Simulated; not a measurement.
Crystal: MgSe.

```
Se Mg
1.0
     0.00000    2.72550    2.72550
     2.72550    0.00000    2.72550
     2.72550    2.72550    0.00000
Se Mg
1 1
Cartesian
  2.7255 2.7255 2.7255
  0.0000 0.0000 0.0000
```

Base run:

```yaml
Program: an electronic-structure code
Functional: PBEsol
Potentials_or_basis: all-electron LAPW, scalar-relativistic
Cutoff: 192 eV (chosen from the basis error)
Basis_error_allowed: 0.001 eV/atom
k_mesh: 8 × 8 × 8
Occupations: gaussian, width 0.1 eV
Spin: no spin polarisation
```

Its results: band gap on the k mesh 1.77 eV, indirect (least direct gap 2.50 eV); pressure -0.1 GPa.

Q: The run is repeated on the same cell with these changes: functional from PBEsol to PBE. What comes out?

A: Band gap on the k mesh 1.82 eV, indirect (least direct gap 2.60 eV); pressure 2.0 GPa.

PBE binds less tightly than PBEsol, so the same cell stands under more pressure.

A k mesh can miss the band edges.

Wall-clock times with 2 atoms in the input: PBE single point, 3.7 s; PBEsol single point, 3.8 s. They ran on one thread of Arm Neoverse V2. Each time covers all that its run computed. The hosts were shared with other jobs. The program was a development build.
